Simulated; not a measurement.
Convergence notes, G0W0 on Li3Sb (Fm-3m)

Li3Sb (started from an entry of an open crystallographic database), relaxed with r2SCAN; one-shot G0W0 without spin-orbit coupling. No spin polarisation and no zero-point or thermal motion.

```cif
data_structure
_symmetry_space_group_name_H-M 'Fm-3m'
_symmetry_Int_Tables_number 225
_cell_length_a 6.5429
_cell_length_b 6.5429
_cell_length_c 6.5429
_cell_angle_alpha 90.000
_cell_angle_beta 90.000
_cell_angle_gamma 90.000
_cell_volume 280.10
loop_
_atom_site_label
_atom_site_type_symbol
_atom_site_symmetry_multiplicity
_atom_site_Wyckoff_symbol
_atom_site_fract_x
_atom_site_fract_y
_atom_site_fract_z
_atom_site_occupancy
Li1 Li 8 c 0.25000 0.75000 0.75000 1
Li2 Li 4 b 0.50000 0.00000 0.00000 1
Sb1 Sb 4 a 0.00000 0.00000 0.00000 1
```

Gaps are read over the mesh points alone. G0W0 values are finite-basis, finite-mesh values.
```
 start       potentials      frequency model   mesh  empty bands  screening cutoff (eV)  Kohn-Sham gap (eV)  G0W0 gap (eV)        rough cost
r2SCAN              PAW  contour deformation  4×4×4          113                     80                1.10           1.41   21 core-seconds
r2SCAN              PAW  contour deformation  4×4×4          263                    140                1.10           1.51   70 core-seconds
r2SCAN              PAW  contour deformation  4×4×4          483                    210                1.10           1.57    4 core-minutes
 HSE06              PAW  contour deformation  4×4×4          263                    140                1.20           1.55  2.9 core-minutes
   LDA              PAW  contour deformation  4×4×4          263                    140                0.72           1.28   60 core-seconds
   PBE              PAW  contour deformation  4×4×4          263                    140                0.70           1.32   60 core-seconds
r2SCAN              PAW     Godby-Needs pole  4×4×4          263                    140                1.10           1.51   80 core-seconds
r2SCAN              PAW  contour deformation  6×6×6          113                     80                1.11           1.43  100 core-seconds
r2SCAN  norm-conserving  contour deformation  4×4×4          263                    140                1.10           1.52  2.4 core-minutes
```

Over the mesh points the r2SCAN gap of 1.10 eV becomes a quasiparticle gap of 1.57 eV (Γ to X), a change of +0.47 eV. Renormalisation factors Z lie between 0.73 and 0.78.

Raising bands and cutoff together moves the gap by +0.10 eV (80 to 140 eV), then +0.06 eV (140 to 210 eV); the last step is still large, so the basis limit isn't reached. Starting from HSE06 (1.20 eV against r2SCAN's 1.10 eV) gives 1.55 eV, +0.04 eV from G0W0@r2SCAN at the same screening cutoff. Starting from LDA (0.72 eV against r2SCAN's 1.10 eV) gives 1.28 eV, -0.23 eV from G0W0@r2SCAN at the same screening cutoff. Starting from PBE (0.70 eV against r2SCAN's 1.10 eV) gives 1.32 eV, -0.19 eV from G0W0@r2SCAN at the same screening cutoff. The Godby-Needs plasmon pole differs from contour deformation by 0.00 eV. A 6×6×6 mesh in place of 4×4×4 changes the opening over r2SCAN by +0.02 eV (the gap on the mesh by +0.02 eV). Norm-conserving potentials (wave cutoff 1230 eV against 500 eV) shift the quasiparticle gap by +0.01 eV and the r2SCAN gap by 0.00 eV. r2SCAN runs take a wave cutoff of 500 eV.

Hardware used for the timed runs behind this: 2 threads of Intel Xeon 6975P-C (Granite Rapids). The hosts were shared with other jobs. The program was a development build.
